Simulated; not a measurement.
**LiAg: what changed settings do**

The reference input for the program (plane-wave DFT with PAW):

```yaml
crystal:
  lattice:
    - [3.12274033, 0.0, 0.0]
    - [0.0, 3.12274033, 0.0]
    - [0.0, 0.0, 3.12274033]
  atoms:
    - { symbol: Li, position: [0.5, 0.5, 0.5] }
    - { symbol: Ag, position: [0.0, 0.0, 0.0] }
basis:
  ecutwfc: 420
kpoints:
  mp_grid: { grid: [6, 6, 6] }
hamiltonian:
  xc: pbe
scf:
  occupations: { method: gaussian, width: 0.1 }
output:
  forces: true
  stress: true
  eigenvalues: true
```

Command:

```bash
dft run input.yaml --threads 1 --pin off --max-ram 1331MiB --backend cpu --events-out ev --progress --plain --runs-dir out
```

The run converges in 6 SCF iterations on 20 irreducible k-points: pressure 3.16 GPa, no gap.

Settings here are deliberately varied, not converged. Each trial's input is given as a difference from the reference's; energies are extrapolated to zero smearing where there is one, and pressure is positive in compression.

Question: Trial 1:

```diff
 basis:
-  ecutwfc: 420
+  ecutwfc: 0
+  ecutrho_ratio: 8
 scf:
+  max_iter: 97
```

What happens?

Answer: The program refuses the input:

```text
Error: invalid value for `basis.ecutwfc`: must be finite and > 0; got 0 eV
```

Next try, with these keys changed back:

```diff
 basis:
-  ecutwfc: 0
+  ecutwfc: 420
```

The run converges in 6 SCF iterations on 20 irreducible k-points: the reference's energy to 0.01 meV per atom, pressure 3.16 GPa, no gap.

Question: Trial 2 (atoms moved):

```diff
 crystal:
   atoms:
-    - { symbol: Li, position: [0.5, 0.5, 0.5] }
-    - { symbol: Ag, position: [0.0, 0.0, 0.0] }
+    - { symbol: Li, position: [0.4548799127, 0.5286758507, 0.5023890452] }
+    - { symbol: Ag, position: [0.0284374239, -0.0247700097, -0.0030661797] }
 basis:
-  ecutwfc: 420
+  xc_grid: 1
 kpoints:
-  mp_grid: { grid: [6, 6, 6] }
+  mp_grid: { grid: [2, 2, 2] }
 hamiltonian:
+  pseudopotentials: { kind: nc }
 scf:
-  occupations: { method: gaussian, width: 0.1 }
+  occupations: { method: fermi_dirac, width: "300 K" }
+  max_iter: 300
```

How does this run end?

Answer: The run converges in 8 SCF iterations on 8 irreducible k-points: at 1034 eV, the cutoff that these potentials take when none is typed, pressure 12.97 GPa, largest force 0.737 eV/Å, no gap.

Question: Trial 3:

```diff
 crystal:
   lattice:
-    - [3.12274033, 0.0, 0.0]
-    - [0.0, 3.12274033, 0.0]
-    - [0.0, 0.0, 3.12274033]
+    - [3.242962149, 0.0, 0.0]
+    - [0.0, 3.242962149, 0.0]
+    - [0.0, 0.0, 3.242962149]
 basis:
-  ecutwfc: 420
+  ecutrho_ratio: 8
 kpoints:
+  band_path: { path: [[0, 0, 0], [0.5, 0, 0], [0.5, 0.5, 0.5]], npoints: 4 }
 hamiltonian:
+  dispersion: vdw-df
 scf:
+  lower_state_search: "off"
+  max_iter: 73
```

How does this run end?

Answer: The program refuses the input:

```text
Error: YAML parse error: error: line 16 column 15: hamiltonian.dispersion: `vdw-df` is not `none`, `rvv10`, `d3bj`, `d3bjatm`, `d4` or a map `{method: …, s8: …, a1: …, a2_bohr: …}` (numbers without units, a2 in bohr) or `{method: …, functional: …}`
```

Next try, with these keys changed back:

```diff
 hamiltonian:
-  dispersion: vdw-df
```

The run converges in 6 SCF iterations on 20 irreducible k-points: energy 5.49 meV per atom below the reference, pressure -1.80 GPa, no gap.

Question: Trial 4:

```diff
 scf:
+  n_extra_bands: 8
+  eigensolver: { kind: davidson, full_accuracy: true }
+  max_iter: 66
```

What happens?

Answer: The run converges in 6 SCF iterations on 20 irreducible k-points: the reference's energy to 0.01 meV per atom, pressure 3.16 GPa, no gap.

Question: Trial 5:

```diff
 scf:
-  occupations: { method: gaussian, width: 0.1 }
+  occupations: { method: tetrahedron_uncorrected }
```

What happens?

Answer: The run converges in 6 SCF iterations on 20 irreducible k-points: energy 126 meV per atom above the reference, pressure 3.81 GPa, no gap. It warns that the printed bands weren't solved further after the SCF.

Question: Trial 6:

```diff
 basis:
-  ecutwfc: 420
+  ecutwfc: "21 Ry"
 kpoints:
-  mp_grid: { grid: [6, 6, 6] }
+  mp_grid: { grid: [4, 4, 4], shift: [0.5, 0.5, 0.5] }
 hamiltonian:
-  xc: pbe
+  xc: pw92
 scf:
+  n_extra_bands: 3
+  algorithm: density_mixing
+  max_iter: 40
+  self_checks: high
```

How does this run end?

Answer: The run converges in 6 SCF iterations on 4 irreducible k-points: pressure -4.65 GPa, gap on the sampled k-points 0.70 eV (the reference is a metal, so it comes from the sampling or the changed settings). It warns that the cutoff lies under the recommended one, 420 eV for these potentials.

Time and hardware: 7 of the runs behind this (inputs of 2 atoms) needed 1.2 to 3 s of wall time each (median 2 s), on one thread (processor not recorded). The program was a development build.
